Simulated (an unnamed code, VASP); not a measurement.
# One calculation of FeO, two programs

```
Fe O
1.0
     0.00000    4.31080    4.31080
     2.15540    0.00000    2.15540
     2.15540    2.15540    0.00000
Fe O
2 2
Cartesian
  0.0000 0.0000 0.0000
  0.0000 2.1554 2.1554
  2.1554 2.1554 2.1554
  2.1554 4.3108 4.3108
```

Alike in both runs: task single point; functional PBE; k mesh 5 × 10 × 10; occupations fermi-dirac, width 0.05 eV; no spin polarisation.

```csv
,VASP,unnamed code
version,VASP 6.6.1,unnamed code
potentials or method,"VASP PAW PBE potentials, release 64 (Fe, O)",PAW plane waves
plane-wave cutoff (eV),520,420
valence electrons in the cell,28,44
```

```tsv
	VASP	unnamed code	unnamed code less VASP
pressure (GPa)	-25.7	-25.7	+0.05
```

The two sets of potentials don't hold the same shells in valence.

Caveats: so large a pressure means that the cell lies far from this level's equilibrium, or that cutoff or potentials fall short (VASP); the run has no spin polarisation; semilocal functionals often make such compounds metallic where correlation or magnetic order opens a gap, which also shifts bond lengths. Spin polarisation is off, so any magnetic state and its effect on volume and gap are missing.

Time and hardware:

|  | VASP | unnamed code |
| --- | --- | --- |
| wall time | not given | 2.3 s |
| run on | 1 core | 2 threads |
| processor | Intel Xeon 6975P-C (Granite Rapids) | Arm Neoverse V1 |
| launch command | `mpirun -np 1 vasp_std > vasp.out` | `dft run input.yaml --threads 2 --pin off --max-ram 5632MiB --backend cpu --events-out ev --progress --plain --runs-dir out` |

Each time is that of a single run on a host shared with other jobs, which can slow it. A run may also have computed things that aren't shown. The unnamed code was a development build. These times show the scale of the cost.
